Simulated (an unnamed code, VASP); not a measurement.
# One calculation of BAs, two programs

INCAR

```
PREC     = Accurate       # precision mode
ENCUT    = 520            # plane-wave cutoff, eV
EDIFF    = 1E-6           # SCF threshold, eV
ISMEAR   = 0              # smearing method
SIGMA    = 0.05           # smearing width, eV
LREAL    = False          # projectors in reciprocal space
LASPH    = True           # aspherical terms in the spheres
NELM     = 80             # most SCF steps
ALGO     = Normal         # electronic algorithm
ISIF     = 2              # what is computed and relaxed
LWAVE    = False          # write WAVECAR
LCHARG   = False          # write CHGCAR
GGA      = PS             # functional
NBANDS   = 11             # bands
```

KPOINTS

```
Automatic mesh
0
Gamma
  10 10 10
```

File POSCAR:

```
BAs
1.0
    0.0000000000      2.3168450000      2.3885000000
    2.4601550000      0.0000000000      2.3885000000
    2.4601550000      2.3168450000      0.0000000000
B As
1 1
Direct
    0.0000000000      0.0000000000      0.0000000000
    0.7500000000      0.7500000000      0.7500000000
```

Input for the unnamed code:

```yaml
crystal:
  lattice:
    - [0.0, 2.316845, 2.3885]
    - [2.460155, 0.0, 2.3885]
    - [2.460155, 2.316845, 0.0]
  atoms:
    - { symbol: B, position: [0.0, 0.0, 0.0] }
    - { symbol: As, position: [0.75, 0.75, 0.75] }
basis:
  ecutwfc: 420
kpoints:
  mp_grid: { grid: [10, 10, 10] }
hamiltonian:
  xc: pbesol
scf:
  occupations: { method: gaussian, width: 0.05 }
output:
  forces: true
  stress: true
  eigenvalues: true
```

Change from the starting cell: strain +0.0300 x Voigt [1, -1, 0, 0, 0, 0], atoms carried along.

Alike in both runs: task single point; functional PBEsol; k mesh 10 × 10 × 10; occupations gaussian, width 0.05 eV; no spin polarisation.

|  | VASP | unnamed code |
| --- | --- | --- |
| version | VASP 6.6.1 | unnamed code |
| potentials or method | VASP PAW PBE potentials, release 64 (B, As) | scalar-relativistic, plane waves, PAW |
| plane-wave cutoff (eV) | 520 | 420 |
| valence electrons in the cell | 8 | 18 |

```csv
,VASP,unnamed code,unnamed code less VASP
gap on the k mesh at the Fermi level (eV),0.41,0.42,+0.009
least direct gap on the mesh (eV),2.78,2.79,+0.003
pressure (GPa),0.2,-0.7,-0.85
largest component of the traceless stress (GPa),6.36,6.39,+0.034
```

The two sets of potentials don't hold the same shells in valence.

Caveats: the PAW data sets were made with another functional, which shifts forces and pressure a little (VASP). A k mesh can miss the band edges.
